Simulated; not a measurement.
## One structure, 3 elements: FeSi, SiRu, SiOs

Plane-wave DFT with scalar-relativistic PAW potentials, cutoff 500 eV, Γ-centred meshes chosen by cell and gap, Gaussian smearing with energies taken to zero width. Every cell was relaxed (cell and atoms) in a run of its own, within the symmetry of its start. Functional: r2SCAN.

All members share space group Pm-3m and the same sites; only the element on one set of sites changes (Fe, Ru, Os). Members needn't be the stable form of their composition. Energies over the elements, where given, are against the elements' standard states in the same functional (H₂, N₂, O₂ and halogens uncorrected, Hg as a solid). The first member:

Space group Pm-3m (No. 221). a = 2.727 Å, b = 2.727 Å, c = 2.727 Å, α = 90.00°, β = 90.00°, γ = 90.00°
```
atom site symmetry x y z
  Si    1b m-3m  0.5000  0.5000  0.5000
  Fe    1a m-3m  0.0000  0.0000  0.0000
```

| compound | V (Å³/atom) | a (Å) | energy over elements (eV/atom) |
| --- | --- | --- | --- |
| FeSi | 10.14 | 2.727 | -0.270 |
| SiOs | 12.65 | 2.936 | -0.347 |

Question: Predict the member with Ru.

Answer: V (Å³/atom) 12.36, a (Å) 2.913, energy over elements (eV/atom) -0.649. Interpolating linearly in period between Fe and Os would give 11.39 Å³/atom (7.8 % too small), with -0.308 eV/atom over the elements. Over the whole series the volume grows at each step down the group; all are metallic on the mesh; binding against the elements is strongest for Ru. Os is hardly larger than Ru here (12.65 against 12.36 Å³/atom), as one expects from the lanthanide contraction and relativistic shrinking of 6s.

Spin-orbit coupling is left out, which matters for the bands of heavy elements.

Run times: 7 timed runs behind this took 3 to 65 s of wall time each (median 24 s), on 1 to 4 threads of Arm Neoverse N1 or Intel Xeon Platinum 8488C (Sapphire Rapids), where recorded. Some hosts were shared, so the times are rough. The program was a development build.
